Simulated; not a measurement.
Crystal: MgPd.

```
CELL_PARAMETERS angstrom
3.16000 0.00000 0.00000
0.00000 3.16000 0.00000
0.00000 0.00000 3.16000
ATOMIC_POSITIONS crystal
Pd 0.50000 0.50000 0.50000
Mg 0.00000 0.00000 0.00000
```

Base run:

| Property | Result |
| --- | --- |
| Program | unnamed code |
| Functional | LDA |
| Potentials or basis | built-in PAW |
| Cutoff | 420 eV (not typed: the program's choice for these potentials) |
| k mesh | 8 × 8 × 8 |
| Occupations | gaussian, width 0.1 eV |
| Spin | no spin polarisation |

Its results: band gap on the k mesh none (metal or under the smearing width); pressure -5.4 GPa.

**Question.** The run is repeated on the same cell with these changes: functional from LDA to PBE; occupations from gaussian, width 0.1 eV to gaussian, width 0.02 eV. What comes out?

**Answer.** Band gap on the k mesh none (metal or under the smearing width); pressure 2.7 GPa.

Caveats: the PAW data sets come from PBE, with cores solved anew for the run's functional, which leaves a small shift of forces and pressure (some runs).

Wall times with 2 atoms in the input: PBE single point, 0.76 s; LDA single point, 0.81 s. They ran on 2 threads of Arm Neoverse V1. Each time covers all that its run computed. The hosts were shared, and the program was a development build.
